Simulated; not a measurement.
**AlGaN2: a line through a two-coordinate scan**

The task here is to estimate one member of a computed series from the others.

Program: an electronic-structure code. Level of theory: DFT PBEsol, scalar-relativistic, plane waves, PAW. These are calculated values, not measurements.

9 further runs of the same task are left out: 9 set aside as unsound or not needed.

**The structure to begin with**

It takes space group P-4m2 (No. 115, tetragonal). Conventional cell: a = 3.143 Å, b = 3.143 Å, c = 4.423 Å, α = 90.00°, β = 90.00°, γ = 90.00°. Al (site symmetry -4m2) has 4 N at 1.90 Å as nearest neighbours. Ga (site symmetry -4m2) has 4 N at 1.95 Å as nearest neighbours. N (site symmetry 2mm) is surrounded by 2 Al at 1.90 Å and 2 Ga at 1.95 Å.

Structure file:

```
Al Ga N
1.0
     3.14265    0.00000    0.00000
     0.00000    3.14265    0.00000
     0.00000    0.00000    4.42291
Al Ga N
1 1 2
Direct
  0.50000 0.50000 0.50000
  0.00000 0.00000 0.00000
  0.50000 0.00000 0.73965
  0.00000 0.50000 0.26035
```

It goes back to an entry of the Materials Project, which need not be the stable form.

This cell was relaxed beforehand with the same method: volume 10.92 Å³/atom, gap on the mesh 2.78 eV.

**Plan of the line**

The energy is mapped over a normal mode and a strain (zone-centre modes of the cell shown) (x along [1 0 0], y along [0 1 0], z along [0 0 1] of the conventional cell).

- amplitude of mode 4 (252 cm⁻¹), largest displacement in the unstrained cell: 11 values from −0.149 to 0.149 Å
- strain +e along z and -e/2 along x and y: 7 values from −7.00 to 7.00 %

Nothing else is relaxed (the pattern is fixed in fractional coordinates). Energies count from the relaxed high-symmetry cell. Points are written as (first, second).

The modes come from a phonon run on the reference cell, made beforehand.

Displacement patterns for an amplitude of 1 (Å):

| atom | x1 | y1 | z1 |
| --- | --- | --- | --- |
| Al1 | 1.000 | 0.000 | 0.000 |
| Ga2 | -0.540 | 0.000 | 0.000 |
| N3 | -0.100 | 0.000 | 0.000 |
| N4 | 0.863 | 0.000 | 0.000 |

Set-up of the first run:

input.yaml

```yaml
crystal:
  lattice:
    - [3.2160343142, 0.0, 0.0]
    - [0.0, 3.2160343142, 0.0]
    - [0.0, 0.0, 4.2163645955]
  atoms:
    - { symbol: Al, position: [0.4810351339, 0.5, 0.5] }
    - { symbol: Ga, position: [0.0102439277, 0.0, 0.0] }
    - { symbol: "N", position: [0.5019005042, 0.0, 0.7396491362] }
    - { symbol: "N", position: [-0.0163601393, 0.5, 0.2603508638] }
basis:
  ecutwfc: 520.0
kpoints:
  mp_grid: { grid: [8, 8, 6] }
hamiltonian:
  xc: pbesol
scf:
  occupations: { method: gaussian, width: 0.05 }
output:
  forces: true
  stress: true
  eigenvalues: true
```

Launch:

```console
$ dft run input.yaml --threads 1 --pin off --max-ram 2048MiB --backend cpu --events-out ev --progress --plain --runs-dir out
```

Steps of the session up to this table: Grid point (−0.060 Å, −4.67 %); The run at (−0.060 Å, −2.33 %); The run at (−0.060 Å, 0.00 %); Point (−0.060 Å, 2.33 %); The run at (−0.060 Å, 4.67 %); Grid point (−0.060 Å, 7.00 %).

One table of the session follows, with a row left open; its other results are not shown here.

```
strain +e along z and -e/2 along x and y (%)  energy (meV)  slope (meV per %)  pressure (GPa)  band gap on the k-mesh (eV)  largest force on an atom (eV/Å)
                                       −7.00           137                −29           −0.35                         2.71                            0.604
                                       −4.67            78                −21           −0.20                         2.79                            0.579
                                       −2.33            39                −12           −0.10                         2.80                            0.552
                                        0.00            24                 −1           −0.04                         2.76                            0.524
                                        2.33            37                 12            0.00                         2.71                            0.497
                                        4.67             ?                  ?               ?                            ?                                ?
                                        7.00           164                 44            0.09                         2.56                            0.442
```

**Question.** Estimate the row for strain +e along z and -e/2 along x and y (%) = 4.67.

Worked estimate for «energy (meV)». A straight line through the neighbours (2.33, 37) and (7.00, 164) gives 37 + (164 − 37) × (4.67 − 2.33) / (7.00 − 2.33) = 101; a parabola fitted to 3 rows on both sides gives 84.

**Answer.** energy (meV): 82; slope (meV per %): 27; pressure (GPa): 0.04; band gap on the k-mesh (eV): 2.64; largest force on an atom (eV/Å): 0.469. In «energy (meV)» the line misses by +19 and the parabola by +2.

Energies count from the relaxed high-symmetry cell. Rows without a step come from runs not printed here or follow by symmetry. Slopes come from the forces (and the stress, where the cell changes), not from differences of energies.

Cost: 8 timed runs behind this (inputs of 4 atoms) needed 8.8 s to 6.3 min of wall time each (median 9.3 s), on one thread of Arm Neoverse V2. Of these: PBEsol single point (6 runs), 8.8 to 13 s each; PBEsol cell relaxation, 21 s. The times give a sense of scale, and aren't a controlled comparison. The hosts were shared, and the program was a development build.
